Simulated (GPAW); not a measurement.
Wanted: an ASE script for a GPAW 26.7.0 run.

```
Task                : relaxation of cell and atoms
Functional          : PBEsol
Potentials or basis : PAW data sets generated in the run's folder for this functional
Cutoff              : 600 eV
Basis               : pw
k mesh              : 12 × 12 × 12
Occupations         : fermi-dirac, width 0.05 eV
Spin                : collinear spin, ferromagnetic start
Starting moments    : [2.0] μB
Target pressure     : 10 GPa
Maxiter             : 150
Optimizer           : BFGS
Fmax                : 0.02 eV/Å
Max steps           : 60
Target pressure     : 10 GPa
Convergence         : density=1e-05 forces=0.0001
```

V:

```
CELL_PARAMETERS angstrom
-1.51435 1.51435 1.51435
1.51435 -1.51435 1.51435
1.51435 1.51435 -1.51435
ATOMIC_POSITIONS crystal
V 0.00000 0.00000 0.00000
```

These files were run (other wordings do the same):

run.py

```python
from ase import Atoms
from ase.filters import FrechetCellFilter
from ase.io import write
from ase.optimize import BFGS
from ase.units import GPa
from gpaw import GPAW, PW, setup_paths

setup_paths.insert(0, '.')

atoms = Atoms(['V'],
              cell=[[-1.51435, 1.51435, 1.51435],
                    [1.51435, -1.51435, 1.51435],
                    [1.51435, 1.51435, -1.51435]],
              scaled_positions=[[0.0, 0.0, 0.0]],
              pbc=True)
atoms.set_initial_magnetic_moments([2.0])

calc = GPAW(mode=PW(600),
            xc='PBEsol',
            kpts={'size': (12, 12, 12), 'gamma': True},
            occupations={'name': 'fermi-dirac', 'width': 0.05},
            nbands=15,
            convergence={'density': 1e-05, 'forces': 0.0001},
            maxiter=150,
            txt='gpaw.txt')
atoms.calc = calc
opt = BFGS(FrechetCellFilter(atoms, scalar_pressure=10 * GPa), trajectory='relax.traj', logfile='-')
done = opt.run(fmax=0.02, steps=60)
calc.write('gs.gpw')
write('result.traj', atoms)
print('Converged:', done)
print('Cell:', atoms.cell.cellpar().round(4))
print('Volume:', round(atoms.get_volume(), 4))
print(atoms.get_scaled_positions().round(5))
```

Potentials or basis: PAW data sets generated in the run's folder for this functional, pw.

The run is started by

```sh
$ gpaw-setup -f PBEsol V
$ OMP_NUM_THREADS=1 python run.py
```

Results of the run:

```yaml
Relaxed_volume: 12.44 Å³/atom
Relaxed_cell: a = 2.528 Å, b = 2.528 Å, c = 2.528 Å, α = 109.47°, β = 109.47°, γ = 109.47°
Space_group_after_relaxing_to_0.05_Å: Im-3m (No. 229)
Energy_change_on_relaxing_the_enthalpy_is_what_falls: -11.4 meV/atom
Ionic_steps: 4
Pressure_after_relaxing: 10.0 GPa
Band_gap_on_the_k_mesh: none (metal or under the smearing width)
Net_moment: 0.00 μB per cell
```

Caveat: each step starts from the last one's moments, so a moment once lost doesn't come back; the real-space grid changes only in steps as the cell moves.

It took 61 s on 1 thread of Arm Neoverse V2 (shared host), peak memory 0.18 GiB.
